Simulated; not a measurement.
The cell is the one relaxed in the Materials Project (mp-1018029), not relaxed further here; entries there can be hypothetical.

An input for CuPd and the output that it gave: DFT, PBEsol, all-electron PAW with datasets made for the crystal, scalar-relativistic.

```yaml
crystal:
  lattice:
    - [2.98041717, 0.0, 0.0]
    - [0.0, 2.98041717, 0.0]
    - [0.0, 0.0, 2.98041717]
  atoms:
    - { symbol: Cu, position: [0.0, 0.0, 0.0] }
    - { symbol: Pd, position: [0.5, 0.5, 0.5] }
kpoints:
  mp_grid: { grid: [12, 12, 12] }
  band_path:
    path:
      - [0.0, 0.0, 0.0]
      - [0.0, 0.5, 0.0]
      - [0.5, 0.5, 0.0]
      - [0.0, 0.0, 0.0]
      - [0.5, 0.5, 0.5]
      - [0.0, 0.5, 0.0]
      - [0.5, 0.5, 0.5]
      - [0.5, 0.5, 0.0]
    npoints: 8
scf:
  occupations: { method: fermi_dirac, width: 0.08 }
hamiltonian:
  xc: pbesol
  pseudopotentials: { kind: all_electron, datasets: crystal }
output:
  forces: true
  stress: true
  eigenvalues: true
  efg: { contact_densities: true }
```

The log:

```
hamiltonian.pseudopotentials.datasets: crystal makes datasets for this crystal and solves the spheres of its atoms anew in each pass: cutoff 300.0 eV, the density's 1200.0 eV; for an error of 0.50 meV an atom under PBE, 1.0 meV for the cell; an energy difference from a run of another recipe may be off by several times the error for the cell, under r2SCAN by more, where some 0.1 meV an atom stays at smaller errors; Cu in spheres of 1.270 Å, 11 of its electrons in bands, 8 on its site; Pd in spheres of 1.307 Å, 10 of its electrons in bands, 8 on its site; only band paths and densities of states list, in semicore columns, the levels of the semicore shells that are solved separately: 3s of Cu, 3p of Cu, 4s of Pd, 4p of Pd
Pd: output.efg is read without spin–orbit coupling, which moves field gradients at and beside such atoms by some per cent and up to a factor of two; PAW files take it under magnetization.noncollinear and magnetization.spin_orbit
Engine: dft
Pseudopotentials: kind: all_electron
Pseudopotential: Cu, paw, valence charge 19, recommended cutoff 300 eV (normal), Koelling and Harmon's equation, gaussian nucleus
Pseudopotential: Pd, paw, valence charge 18, recommended cutoff 300 eV (normal), Koelling and Harmon's equation, gaussian nucleus
Functional definition: PBEsol
  exchange = pbesol_x
  correlation = pbesol_c
Crystal: 2 atoms, lattice volume = 26.475 Å³
Basis set: ecut = 300 eV, 305 PW (Γ), exchange–correlation on 36×36×36 points (8 copies of the dense FFT grid, shifted against one another)
Bands: 15, of which v1, the nominal top of the filled ones, is band 11 counted from 1 (10 counted from 0)
Symmetry: 48 space group operations
Space group: Pm-3m (ITA 221), of the structure as read, at distance tolerance 3.0e-5 Å
k-points: 84 of 1728
Non-local potential: Cu, projectors of the file, l = 0: 1, l = 1: 1, l = 2: 2
Non-local potential: Pd, projectors of the file, l = 0: 1, l = 1: 1, l = 2: 2
PAW form: soft (Blöchl's): semilocal exchange-correlation on the pseudo side does not see the compensation charge
PAW one-centre angular grid: Cu, 590 points (default); XC on its mesh's 1899 points in the sphere
PAW one-centre angular grid: Pd, 590 points (default); XC on its mesh's 1859 points in the sphere
Initial density: superposition of atomic densities (neutral atoms: chi_scale 0, normalization atom)
Initial wavefunctions: pseudopotential atomic-orbital guess
Functional: x = pbesol(κ = 0.804, μ = 0.12345679012345678), c = pbesol(β = 0.046)
iter 1 solved again at ethr=3.59e-2 eV; its pass at ethr=1.00e-1 eV (dr2=7.54e0 eV) is discarded
SCF iter   1: F=—  HF=-182240.058098 eV  |F-HF|=—  |Δ(HF+E_count)|=         —  Δρ=1.76e-1  dr2=7.60e0  ethr=3.59e-2  ⟨swp⟩=2.0  Hψ=6803  notcnv=0
preconditioner: auto → none  [metal: Δε(μ)=0.010 eV  Ē_g=9.915 eV  σ=0.080 eV  W_gap=0.03  n_scr=6 (ndim 8)  ℏωp=33.1 eV  f_vac=0.000  D(μ)=2.23/eV (n_scr^D=26)  sad-step TF]
SCF iter   2: F=—  HF=-182240.950103 eV  |F-HF|=—  |Δ(HF+E_count)|=   8.92e-1  Δρ=1.30e-1  dr2=5.13e0  ethr=3.59e-2  ⟨swp⟩=3.0  Hψ=3270  notcnv=0
SCF iter   3: F=—  HF=-182238.757133 eV  |F-HF|=—  |Δ(HF+E_count)|=    2.19e0  Δρ=4.39e-2  dr2=6.77e-1  ethr=2.44e-2  ⟨swp⟩=3.0  Hψ=3087  notcnv=0  defer=1
iter 4 solved again at ethr=1.80e-4 eV; its pass at ethr=3.22e-3 eV (dr2=3.77e-2 eV) is discarded
SCF iter   4: F=—  HF=-182238.632663 eV  |F-HF|=—  |Δ(HF+E_count)|=   1.24e-1  Δρ=1.16e-2  dr2=3.85e-2  ethr=1.80e-4  ⟨swp⟩=2.1  Hψ=5456  notcnv=0  defer=2
SCF iter   5: F=—  HF=-182238.617960 eV  |F-HF|=—  |Δ(HF+E_count)|=   1.47e-2  Δρ=2.84e-3  dr2=1.74e-3  ethr=1.80e-4  ⟨swp⟩=2.0  Hψ=2223  notcnv=0
SCF iter   6: F=—  HF=-182238.621452 eV  |F-HF|=—  |Δ(HF+E_count)|=   3.49e-3  Δρ=5.18e-3  dr2=7.19e-3  ethr=8.30e-6  ⟨swp⟩=3.0  Hψ=2799  notcnv=0
SCF iter   7: F=—  HF=-182238.620614 eV  |F-HF|=—  |Δ(HF+E_count)|=   8.37e-4  Δρ=8.32e-4  dr2=2.05e-4  ethr=8.30e-6  ⟨swp⟩=3.0  Hψ=2700  notcnv=0
SCF iter   8: F=—  HF=-182238.622232 eV  |F-HF|=—  |Δ(HF+E_count)|=   1.62e-3  Δρ=2.12e-4  dr2=8.87e-6  ethr=9.76e-7  ⟨swp⟩=2.1  Hψ=2761  notcnv=0
SCF iter   9: F=—  HF=-182238.622234 eV  |F-HF|=—  |Δ(HF+E_count)|=   1.82e-6  Δρ=1.43e-4  dr2=7.03e-6  ethr=4.22e-8  ⟨swp⟩=2.1  Hψ=2177  notcnv=0  defer=1
SCF iter  10: F=—  HF=-182238.622233 eV  |F-HF|=—  |Δ(HF+E_count)|=   1.24e-6  Δρ=1.80e-5  dr2=7.91e-8  ethr=3.35e-8  ⟨swp⟩=2.4  Hψ=2204  notcnv=0
SCF iter  11: F=-182238.622233 eV  HF=-182238.622233 eV  |F-HF|=1.32e-8  |Δ(HF+E_count)|=   2.24e-9  Δρ=5.40e-6  dr2=1.05e-8  ethr=3.77e-10  ⟨swp⟩=2.8  Hψ=2310  notcnv=0
SCF 1 converged in 11 iterations: F = -182238.622229 eV  dr2 = 1.05e-8
  Residual-converged pass: ⟨swp⟩=3.1  Hψ=2897  notcnv=0  max |occ|·‖R‖ = 5.3e-6 eV (tolerance 5.3e-6 eV)  dr2=1.16e-8  dr2_onsite=6.97e-9  max |Δocc| = 8.6e-11
  greatest PAW one-centre occupation: 0.947 electrons in one spin orbital (limit 2), on the Cu atom at site 0 (counted from 0), in its partial waves of l = 2
NSCF: frozen V_eff on 57 k-points
SCF converged after 11 iterations
Free energy (F): -182238.622229 eV
Harris-Foulkes:  -182238.622229 eV  (|F-HF|=1.32e-8)
Internal energy: -182238.590828 eV  (E = F + TS)
E sigma→0 (E₀):  -182238.606528 eV
Entropy (-TS):   -0.031401 eV (-15.701 meV/atom)
Past the cutoff: the bands carry plane waves up to 1.75 times it, of which those up to 1.5 times it add -0.000444 eV an atom, each by itself; the spheres take 0.000344 eV an atom off the energy for waves past 1.75 times it
By the cutoff:   a pressure is off by up to 0.010 GPa (1.2 times the spheres' own share and the shells' term, over an atom's volume, and 0.004 GPa: a bound that held against runs at twice the plane waves)
Past the cutoffs: a stress includes 0.0026 GPa for waves and charges beyond them, in addition to the slope of what the spheres take
In the spheres:  the bands' charges fall short by 3.8e-7 e at most (sound up to 1e-3), those of shells solved beside the bands by 6.1e-7 e (sound up to 5e-4)
Fermi energy:    18.871004 eV
--- Per-component energies (eV) ---
  The terms above E_closure are by the made datasets' own strengths, without shells solved beside the bands.
--- Forces (eV/Å), atoms counted from 1 ---
  atom   1  Cu    -0.00000000     0.00000000    -0.00000000
  atom   2  Pd     0.00000000     0.00000000     0.00000000
  max |Σ_I F_I| component: 6.97e-30 eV/Å
--- Stress (GPa, compression-positive) ---
       -3.362132       0.000000       0.000000
        0.000000      -3.362132       0.000000
        0.000000       0.000000      -3.362132
  P = ⅓ Tr σ = -3.3621 GPa (-33.621 kbar)
  It holds what live shells' own plane waves past their cutoff add
--- PAW observables at the nuclei: V_zz in 10²¹ V/m², potentials from the cell's mean, atoms counted from 1 ---
  atom   1  Cu V_zz =    -0.000000   η = 0.0000   by run symmetry: forbidden
            electrostatic potential = -3763.169259 V   contact ρ = 147325.554977 e/Å³
  atom   2  Pd V_zz =    -0.000000   η = 0.0000   by run symmetry: forbidden
            electrostatic potential = -7251.458088 V   contact ρ = 864344.652061 e/Å³
--- Band table (eV; the first three rows and the last of 84) ---
  k-point 0: bands = ["10.9518", "14.2648", "14.2648", "16.3918", "16.3918", "16.3918", "17.7439", "17.7439", "18.7237", "18.7237", "18.7237", "27.7533", "27.7533"]
  k-point 1: bands = ["11.0865", "14.3187", "14.3333", "16.3903", "16.3903", "16.4272", "17.6881", "17.7661", "18.5972", "18.5972", "18.6846", "26.9390", "28.0308"]
  k-point 2: bands = ["11.4810", "14.4767", "14.5202", "16.3911", "16.3911", "16.5310", "17.5245", "17.8294", "18.2696", "18.2696", "18.5707", "25.2241", "28.8087"]
  k-point 83: bands = ["14.9048", "14.9048", "14.9048", "16.1922", "16.1922", "16.1922", "17.6233", "17.6233", "18.6491", "18.6491", "25.2031", "26.7714", "26.7714"]
```

Spin polarisation is left out, and whether a magnetic state lies lower isn't shown here.

Run time: the run behind this (2 atoms in its input) took 18 s on one thread (processor not recorded). The program was a development build.
